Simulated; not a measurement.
Bi2Te2Se (R-3m) from a database structure: a single-point calculation in a plane-wave code (r2SCAN0). The cell was relaxed beforehand with r2SCAN+rVV10.

```yaml
crystal:
  lattice:
    - [2.1516578349, 1.2422602302, 10.2731882338]
    - [-2.1516578349, 1.2422602302, 10.2731882338]
    - [0.0, -2.4845204604, 10.2731882338]
  atoms:
    - { symbol: Bi, position: [0.6067551317, 0.6067551317, 0.6067551317] }
    - { symbol: Bi, position: [0.3932448683, 0.3932448683, 0.3932448683] }
    - { symbol: Te, position: [0.2164418713, 0.2164418713, 0.2164418713] }
    - { symbol: Te, position: [0.7835581287, 0.7835581287, 0.7835581287] }
    - { symbol: Se, position: [0.0, 0.0, 0.0] }
kpoints:
  mp_grid: { grid: [4, 4, 4] }
  band_path:
    path:
      - [0.0, 0.0, 0.0]
      - [0.5, 0.5, 0.5]
      - [0.8235851562, 0.1764148438, 0.5]
      - [0.5, -0.1764148438, 0.1764148438]
      - [0.5, 0.0, 0.0]
      - [0.3382074219, -0.3382074219, 0.0]
      - [0.6617925781, 0.0, 0.3382074219]
      - [0.5, 0.0, 0.5]
    npoints: 1
hamiltonian:
  xc: r2scan0
scf:
  occupations: { method: fixed }
  n_extra_bands: 5
output:
  forces: true
  stress: true
  eigenvalues: true
```

Some lines of the output have been replaced by numbered gaps.
```
scf.n_extra_bands = 5 over 39 filled bands (N_el = 78.0): the run solves 44 bands
Functional definition: r2SCAN0
Crystal: 5 atoms, lattice volume = 164.756 Å³
Basis set: ecut = 500 eV, 4201 PW (Γ), FFT grids on a1−a3, a2−a3, a3
Symmetry: 12 space group operations
Space group: R-3m (ITA 166)
k-points: 13 of 64
[warm-up without exact exchange]
SCF 1 stopped early in 6 iterations: F = -44291.576061 eV  dr2 = 1.07e-5
[exact exchange on]
SCF 2 stopped early in 9 iterations: F = -44285.643136 eV  dr2 = 5.93e-7
hybrid outer 1: dexx = +1.558e-2 eV, tail = 7.68e-5 eV
SCF 3 converged in 6 iterations: F = -44285.642919 eV  dr2 = 3.69e-10
hybrid outer 2: dexx = +1.500e-6 eV, tail = 2.58e-8 eV, Δε = 2.78e-3 eV, ΔF = 7.01e-3 eV/Å
Free energy (F): -44285.642919 eV
[1]
--- Forces (eV/Å), atoms counted from 1 ---
[2]
--- Stress (GPa, compression-positive) ---
       -0.216396       0.000000       0.000000
        0.000000      -0.216396       0.000000
        0.000000       0.000000      -0.385495
  P = ⅓ Tr σ = -0.2728 GPa (-2.728 kbar)
--- Band table (eV; the first three rows and the last of 13) ---
[3]
```

The rows of the band table are 0: (0, 0, 0) = Γ, 1: (0, 0, 1/4), 2: (0, 0, -1/2) = L, 12: (-1/2, -1/2, -1/2) = T.

Q: Give the withheld lines. They hold the forces, the Fermi energy and the band table.

A:
```
[1]
Fermi energy:    8.063291 eV
[2]
  atom   1  Bi      0.00000      0.00000    -0.23274
  atom   2  Bi      0.00000      0.00000      0.23274
  atom   3  Te      0.00000      0.00000      0.32558
  atom   4  Te      0.00000      0.00000    -0.32558
  atom   5  Se      0.00000      0.00000      0.00000
[3]
  k-point 0: bands = […, 5.8071, 6.4645, 6.4645, 6.9813, 6.9813, 8.0633, 9.4418, 10.2007, 10.2007, 11.3802, …]
  k-point 1: bands = […, 4.6725, 5.7872, 6.1059, 6.7870, 6.8032, 7.4037, 10.1955, 11.0901, 11.3354, 11.9574, …]
  k-point 2: bands = […, 4.2353, 4.6925, 5.0999, 5.7165, 6.7390, 7.3253, 10.0489, 10.8581, 12.2389, 12.3295, …]
  k-point 12: bands = […, 6.6308, 6.6308, 6.7012, 6.7764, 6.7764, 7.4602, 9.8911, 10.4800, 10.4800, 11.2379, …]
```
Only the leading digits can be foreseen; the rest is this run's record.

r2SCAN0 gives a direct gap of 1.38 eV at Γ. The gap is the least over the mesh and the extra points. The mean stress, -0.3 GPa, is small, and the program warns that its thresholds are loose for a hybrid's stress. The largest force is 0.33 eV/Å.

Command: `dft run input.yaml --threads 4 --pin off --max-ram 5529MiB --backend cpu --events-out ev --progress --plain --runs-dir out`.

Q: What wall time did it need on 4 threads of Arm Neoverse V2, on a shared host, load about 0.4 per core, and how much host memory at the peak?

A: About 3.1 min, with a peak of 4.9 GiB.

Spin-unpolarised throughout; all numbers are computed.

Spin-orbit coupling is left out; in compounds of Pb, Bi, Tl or Hg it can lower a gap by up to about 1 eV, split its edges or invert the bands.
